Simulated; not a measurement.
# SrMg2Sb2: the cell at several levels of theory

An exercise on one series of results from a longer session: the logs are not shown, and one member is left open.

The runs shown are made with an electronic-structure code. PAW datasets, plane waves, zero pressure. Calculated at 0 K for a non-magnetic cell.

### The structure to begin with

It is trigonal, P-3m1 (No. 164); conventional cell a = 4.700 Å, c = 7.830 Å, 29.96 Å³ an atom. Near Sr stand 6 Sb at 3.38 Å; near Mg stand 4 Sb at 2.86–2.91 Å; near Sb stand 4 Mg at 2.86–2.91 Å and 3 Sr at 3.38 Å.

The structure in full:

```cif
data_structure
_symmetry_space_group_name_H-M 'P-3m1'
_symmetry_Int_Tables_number 164
_cell_length_a 4.7000
_cell_length_b 4.7000
_cell_length_c 7.8300
_cell_angle_alpha 90.000
_cell_angle_beta 90.000
_cell_angle_gamma 120.000
_cell_volume 149.79
loop_
_atom_site_label
_atom_site_type_symbol
_atom_site_symmetry_multiplicity
_atom_site_Wyckoff_symbol
_atom_site_fract_x
_atom_site_fract_y
_atom_site_fract_z
_atom_site_occupancy
Sr1 Sr 1 a 0.00000 0.00000 0.00000 1
Mg1 Mg 2 d 0.33333 0.66667 0.62860 1
Sb1 Sb 2 d 0.33333 0.66667 0.25710 1
```

The first run:

Contents of input.yaml:

```yaml
crystal:
  lattice:
    - [4.7, 0.0, 0.0]
    - [-2.35, 4.0703193978, 0.0]
    - [0.0, 0.0, 7.83]
  atoms:
    - { symbol: Sr, position: [0.0, 0.0, 0.0] }
    - { symbol: Mg, position: [0.3333333333, 0.6666666667, 0.6286] }
    - { symbol: Mg, position: [0.6666666667, 0.3333333333, 0.3714] }
    - { symbol: Sb, position: [0.3333333333, 0.6666666667, 0.2571] }
    - { symbol: Sb, position: [0.6666666667, 0.3333333333, 0.7429] }
kpoints:
  mp_grid: { grid: [6, 6, 4] }
hamiltonian:
  xc: pbe
scf:
  occupations: { method: fermi_dirac, width: 0.02 }
relax:
  f_tol: 0.005
  cell: {}
```

Launch:

```bash
$ dft run input.yaml --threads 2 --pin off --max-ram 20275MiB --backend cpu --events-out ev --progress --plain --runs-dir out
```

Among the steps run: Relaxation with PBE; Relaxing with r2SCAN; Relaxing with PBEsol; LDA: cell and atoms.

One of the session's tables, all rows but one given; the rest of the session is left out.

| level | a (Å) | c (Å) | volume (Å³/atom) |
| --- | --- | --- | --- |
| PBE | 4.748 | 7.876 | 30.751 |
| r2SCAN | 4.724 | 7.862 | 30.388 |
| PBEsol | ? | ? | ? |
| LDA | 4.644 | 7.647 | 28.567 |

Estimate the missing values for PBEsol.

**Answer.** a (Å): 4.697; c (Å): 7.749; volume (Å³/atom): 29.607. In the column «a (Å)» it lies between LDA (4.644) and r2SCAN (4.724).

In words: From the start to the first minimum the volume moved by +2.6 %. LDA gives the smallest cell and PBE the largest; they differ by 7.6 % in volume, a mean of 2.5 % in length.

Wall time of the runs with 5 atoms in the input: PBEsol relaxation, 8.3 s; LDA relaxation, 9.2 s; PBE relaxation, 9.9 s; r2SCAN relaxation, 20 s. They ran on 2 threads of AMD EPYC 7R13 (Zen 3). Each time covers all that its run computed. The hosts were shared with other jobs. The program was a development build.
